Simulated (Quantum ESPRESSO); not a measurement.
The system is TiP.

```xyz
4
Lattice="4.2339 0.0000 0.0000 -2.1170 3.6667 0.0000 0.0000 0.0000 4.8709" Properties=species:S:1:pos:R:3 pbc="T T T"
Ti    0.0000    2.4444    1.2177
Ti    2.1170    1.2222    3.6532
P     2.1170    1.2222    1.2177
P     0.0000    2.4444    3.6532
```

The cell comes from a database or a generator and needn't be the stable form of this composition.

| Property | Result |
| --- | --- |
| Program | Quantum ESPRESSO 7.5 |
| Task | single point |
| Functional | PBE |
| Potentials or basis | SSSP 1.3 efficiency PBE |
| Cutoff | 748 eV |
| Density cutoff | 5987 eV |
| k mesh | 7 × 7 × 6 |
| Occupations | fermi-dirac, width 0.05 eV |
| Spin | no spin polarisation |

On this cell: pressure 0.1 GPa; largest force under 0.003 eV/Å; band gap on the k mesh none (metal or under the smearing width).

The same run follows on a disturbed copy (atoms moved at random, drawn with an rms of 0.05 Å):

```
Ti P
1.0
     4.23391    0.00000    0.00000
    -2.11696    3.66667    0.00000
     0.00000    0.00000    4.87092
Ti P
2 2
Direct
  0.33613 0.66988 0.23484
  0.66454 0.33241 0.74728
  0.67269 0.34385 0.25306
  0.32375 0.66626 0.75241
```

Task: What changes?

Result: The energy (extrapolated to zero smearing) moves by +16.0 meV/atom; pressure 0.4 GPa; largest force 1.088 eV/Å; band gap on the k mesh none (metal or under the smearing width).

Forces in eV/Å, atoms in the order of the input:
```
Ti  -0.086  0.156  1.073
Ti  -0.215  0.077  0.495
P   -0.036 -0.280 -0.544
P    0.337  0.048 -1.025
```

Stress tensor (GPa, compression positive):
```
 0.84  0.77  0.07
 0.77 -0.45 -0.09
 0.07 -0.09  0.88
```

Run times: of two timed runs behind this (PBE single point; inputs of 4 atoms), the shorter took 62 s of wall time and the longer 2.4 min, on one thread of Arm Neoverse V2 or Intel Xeon 6975P-C (Granite Rapids). Launch command of the longer: `OMP_NUM_THREADS=1 pw.x -in pw.in > pw.out`. The hosts were shared with other jobs, which can slow a run.
